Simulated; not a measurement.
Smearing, entropy and the zero-width energy in Hf₃N₂

All numbers below come from DFT r2SCAN, scalar-relativistic, plane waves, PAW.

```yaml
crystal:
  lattice:
    - [1.59403, 0.92031, 7.96528]
    - [-1.59403, 0.92031, 7.96528]
    - [0.00000, -1.84063, 7.96528]
  atoms:
    - { symbol: Hf, position: [0.99907, 0.99907, 0.99907] }
    - { symbol: Hf, position: [0.77692, 0.77692, 0.77692] }
    - { symbol: Hf, position: [0.22289, 0.22289, 0.22289] }
    - { symbol: N, position: [0.38752, 0.38752, 0.38752] }
    - { symbol: N, position: [0.50250, 0.50250, 0.50250] }
```

| Item | Value |
| --- | --- |
| plane-wave cutoff | 500 eV |
| Γ-centred k-mesh | 12×12×12 |
| spin treatment | unpolarised |

The same metal under several smearings of width σ, on one mesh. F is the free energy, TS the smearing's entropy term for the cell of 5 atoms, and E = F + TS. Gaussian occupations are ½ erfc[(ε − μ)/σ], and N counts both spins. Spin–orbit coupling is left out, which shifts the bands of heavy elements.

```csv
rule,σ (eV),F − F(narrowest) (meV/atom),TS (meV/cell)
Fermi–Dirac,0.3,-69.970,662.207
Gaussian,0.05,0.000,2.743
Gaussian,0.1,-0.837,11.504
Gaussian,0.2,-4.413,48.714
```

For a density of states N (both spins) that is flat over the smeared range, TS = Nσ²/2 (Gaussian) and (π²/3)Nσ² (Fermi–Dirac). What N does each run give?

| rule | σ (eV) | N (states/eV a cell) |
| --- | --- | --- |
| Fermi–Dirac | 0.3 | 2.24 |
| Gaussian | 0.05 | 2.19 |
| Gaussian | 0.1 | 2.30 |
| Gaussian | 0.2 | 2.44 |

Equal entropy needs σ_Gauss = π√(2/3) σ_FD = 2.57 σ_FD, so a Fermi–Dirac width acts like a Gaussian one 2.57 times as large. At moderate widths N lies between 2.19 and 2.44, nearly constant, so the density of states is smooth near the Fermi level and the mesh resolves it. At the narrowest widths only the few mesh levels within σ of μ count, so N can scatter there.

To second order F = E0 − TS/2 and E = E0 + TS/2. How well does E0 = (E + F)/2 undo the smearing?

| rule | σ (eV) | F − E0(narrowest) (meV/atom) | (E + F)/2 − E0(narrowest) (meV/atom) |
| --- | --- | --- | --- |
| Fermi–Dirac | 0.3 | -70.24 | -4.02 |
| Gaussian | 0.05 | -0.27 | 0.00 |
| Gaussian | 0.1 | -1.11 | 0.04 |
| Gaussian | 0.2 | -4.69 | 0.18 |

At Gaussian 0.2 eV the free energy is off by -4.69 meV/atom and the mean by 0.18. What remains is of order σ⁴ plus the mesh error of the narrowest run, which is no exact reference. Forces and stress are derivatives of F, not of E0, so they keep the σ² error.

The free energy falls with broadening because partial occupation around the Fermi level gains entropy, and in a metal this gain scales with the density of states there. Simple electron counting leaves Hf₃N₂ with electrons beyond those needed to fill the N 2p shell, so the states at the Fermi level are probably mainly Hf 5d, with some N 2p admixture.

The apparent N rises across the Gaussian runs, which suggests somewhat more states away from the Fermi level than at it. The Fermi–Dirac run breaks this order: its effective window is the widest, yet it gives only 2.24. That value is no proof of a flat band, since peaks and dips can average out over a wide window. The mean energy, still off by -4.02 meV/atom, points to such structure, because a constant density of states would leave almost no residue.

Smearing errors would therefore cancel in energy differences between Hf nitrides only where their densities of states are similar, which a single compound cannot show.

Time and hardware: 4 timed runs behind this (r2SCAN single point; inputs of 5 atoms) took 78 s to 6.5 min of wall time each, on one thread of Intel Xeon 6975P-C (Granite Rapids) or Intel Xeon at 2.5 GHz (Skylake/Cascade Lake). Launch command: `dft run input.yaml --threads 1 --pin off --max-ram 2560MiB --backend cpu --events-out ev --progress --plain --runs-dir out`. The hosts were shared, and the program was a development build.
